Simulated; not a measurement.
# GdSi2 (P6/mmm): spiral energies by the generalised Bloch theorem

Geometry: a structure from the Materials Project; nothing is relaxed.

Settings: PBE, 8×8×6 k mesh, Fermi–Dirac smearing of 0.05 eV. PAW means the program on its default frozen-core files. Site moments are integrated in spheres about the atoms.

The first input and its command:

```yaml
crystal:
  lattice:
    - [4.0593057695, 0.0, 0.0]
    - [-2.0296528848, 3.5154619181, 0.0]
    - [0.0, 0.0, 4.07149625]
  atoms:
    - { symbol: Gd, position: [0.0, 0.0, 0.0], spin: 6.8, spin_axis: [1.0, 0.0, 0.0] }
    - { symbol: Si, position: [0.6666666667, 0.3333333333, 0.5] }
    - { symbol: Si, position: [0.3333333333, 0.6666666667, 0.5] }
magnetization:
  noncollinear: true
  spin_spiral: { q: [0.0, 0.0, 0.0] }
kpoints:
  mp_grid: { grid: [8, 8, 6] }
scf:
  occupations: { method: fermi_dirac, width: 0.05 }
hamiltonian:
  xc: pbe
  pseudopotentials: { kind: paw }
output:
  eigenvalues: false
```

Command: `dft run input.yaml --threads 2 --pin off --max-ram 6144MiB --backend cpu --events-out ev --progress --plain --runs-dir out`

The input for «spiral at 0.25 of the way from Γ to M» by PAW differs from it in these lines, output keys apart:

```diff
-  spin_spiral: { q: [0.0, 0.0, 0.0] }
+  spin_spiral: { q: [0.125, 0.0, 0.0] }
-  mp_grid: { grid: [8, 8, 6] }
+  mp_grid: { grid: [8, 8, 6], shift: [0.5, 0.0, 0.0] }
```

Flat spirals without spin–orbit coupling: moments start in the xy plane and turn about z by q·R from cell to cell, and their directions inside a cell are free. q runs from Γ to M = (0.500, 0.000, 0.000) in reciprocal cell vectors. Energies count from each method's run at q = 0. Each q is a vector of the k mesh, and the mesh is shifted by q/2 where needed, so that both spin components are sampled on the same points as at q = 0. In the program a GGA is taken by the program's default for non-collinear spins.

Question: Where along the line is the energy lowest?

Answer: The lowest point lies at 0.500 of the way, 9.4 meV/cell under q = 0, so a modulated state wins along this line.
```json
{"fraction of Γ–M": "0.000", "|q| (1/Å)": "0.000", "ΔF PAW (meV/cell)": "0.0", "largest moment, PAW (μB)": "6.84"}
{"fraction of Γ–M": "0.250", "|q| (1/Å)": "0.223", "ΔF PAW (meV/cell)": "-4.3", "largest moment, PAW (μB)": "6.87"}
{"fraction of Γ–M": "0.500", "|q| (1/Å)": "0.447", "ΔF PAW (meV/cell)": "-9.4", "largest moment, PAW (μB)": "6.88"}
{"fraction of Γ–M": "0.750", "|q| (1/Å)": "0.670", "ΔF PAW (meV/cell)": "-8.7", "largest moment, PAW (μB)": "6.91"}
{"fraction of Γ–M": "1.000", "|q| (1/Å)": "0.894", "ΔF PAW (meV/cell)": "-9.1", "largest moment, PAW (μB)": "6.92"}
```

Without U a semilocal functional puts the f levels too near the Fermi level, which can change moments and the order of magnetic states; site and cell moments are spin moments. Spin–orbit coupling is left out although heavy atoms are present. With open f shells a run can end in a state that isn't the lowest. The magnetic state is the one that this cell and start allow. It needn't be the compound's measured order, which may need a larger cell or be absent.

Timing: 5 timed runs behind this (inputs of 3 atoms) took 35 to 89 s of wall time each (median 81 s), on 2 threads of Arm Neoverse V1. The hosts were shared, and the program was a development build.
